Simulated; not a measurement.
**In2Ni3S2 (R-3m): equation of state**

The task here is to estimate one member of a computed series from the others.

Computed with an electronic-structure code (DFT r²SCAN, scalar-relativistic, plane waves, PAW, unless a step's input says otherwise).

### The starting structure

Symmetry: R-3m, No. 166, trigonal system. The conventional cell has a = 5.376 Å, b = 5.376 Å, c = 13.480 Å, α = 90.00°, β = 90.00°, γ = 120.00°. In (site symmetry -3m) has 6 Ni at 2.69 Å and 2 S at 3.01 Å as nearest neighbours. In (site symmetry -3m) is surrounded by 6 Ni at 2.73 Å. Ni (site symmetry 2/m) has 2 S at 2.15 Å as nearest neighbours. S (site symmetry 3m) is surrounded by 3 Ni at 2.15 Å and 1 In at 3.01 Å.

Structure file:

```
In Ni S
1.0
     2.68807    1.55196    4.49340
    -2.68807    1.55196    4.49340
     0.00000   -3.10392    4.49340
In Ni S
2 3 2
Direct
  0.50000 0.50000 0.50000
  0.00000 0.00000 0.00000
  0.50000 0.00000 0.00000
  0.00000 0.50000 0.00000
  0.00000 0.00000 0.50000
  0.72311 0.72311 0.72311
  0.27689 0.27689 0.27689
```

An earlier run at r²SCAN left this cell at 16.068 Å³/atom and 0.04 GPa (8×8×8 mesh).

Volume factors to run: 0.980, 1.020, 0.960, 1.040.

The first run:

Input file input.yaml:

```yaml
crystal:
  lattice:
    - [2.670030096, 1.5415425947, 4.4632398254]
    - [-2.670030096, 1.5415425947, 4.4632398254]
    - [0.0, -3.0830851893, 4.4632398254]
  atoms:
    - { symbol: In, position: [0.5, 0.5, 0.5] }
    - { symbol: In, position: [0.0, 0.0, 0.0] }
    - { symbol: Ni, position: [0.5, 0.0, 0.0] }
    - { symbol: Ni, position: [0.0, 0.5, 0.0] }
    - { symbol: Ni, position: [0.0, 0.0, 0.5] }
    - { symbol: S, position: [0.7231147586, 0.7231147586, 0.7231147586] }
    - { symbol: S, position: [0.2768852414, 0.2768852414, 0.2768852414] }
basis:
  ecutwfc: 500
  ecutrho_ratio: 4
kpoints:
  mp_grid: { grid: [8, 8, 8] }
hamiltonian:
  xc: r2scan
scf:
  occupations: { method: gaussian, width: 0.05 }
output:
  forces: true
  stress: true
  eigenvalues: true
relax:
  f_tol: 0.01
  max_steps: 40
  cell: { stress_tol: 0.1, fix: [volume] }
```

On the command line:

```sh
$ dft run input.yaml --threads 4 --pin off --max-ram 10240MiB --backend cpu --events-out ev --progress --plain --runs-dir out
```

Among the steps run: Scaling the volume by 0.980; Scaling the volume by 1.020; Scaling the volume by 0.960; Volume × 1.040.

One table of the session follows, with a row left open; its other results are not shown here.

| volume (Å³/atom) | energy (meV/atom) | pressure (GPa) |
| --- | --- | --- |
| 15.425 | 7.70 | 3.99 |
| 15.746 | ? | ? |
| 16.068 | 0.00 | 0.04 |
| 16.389 | 1.59 | -1.59 |
| 16.710 | 6.20 | -2.98 |

Estimate the missing values for volume (Å³/atom) = 15.746.

Worked estimate for «energy (meV/atom)». A straight line through the neighbours (15.425, 7.70) and (16.068, 0.00) gives 7.70 + (0.00 − 7.70) × (15.746 − 15.425) / (16.068 − 15.425) = 3.86; a parabola fitted to 3 rows on both sides gives 2.04.

**Answer.** energy (meV/atom): 1.88; pressure (GPa): 1.89. In «energy (meV/atom)» the line misses by +1.98 and the parabola by +0.16.

volume (Å³/atom), energy (meV/atom) and a bar:
```
    15.42        7.7 ##############################
    15.75        1.9 #######
    16.07        0.0 
    16.39        1.6 ######
    16.71        6.2 ########################
```

Wall times with 7 atoms in the input, where recorded: r2SCAN fixed-volume relaxation (4 runs), 59 to 61 s each; r2SCAN single point, 90 s. They ran on 4 threads of Arm Neoverse V1. The times give a sense of scale, and aren't a controlled comparison. The hosts were shared with other jobs. The program was a development build.
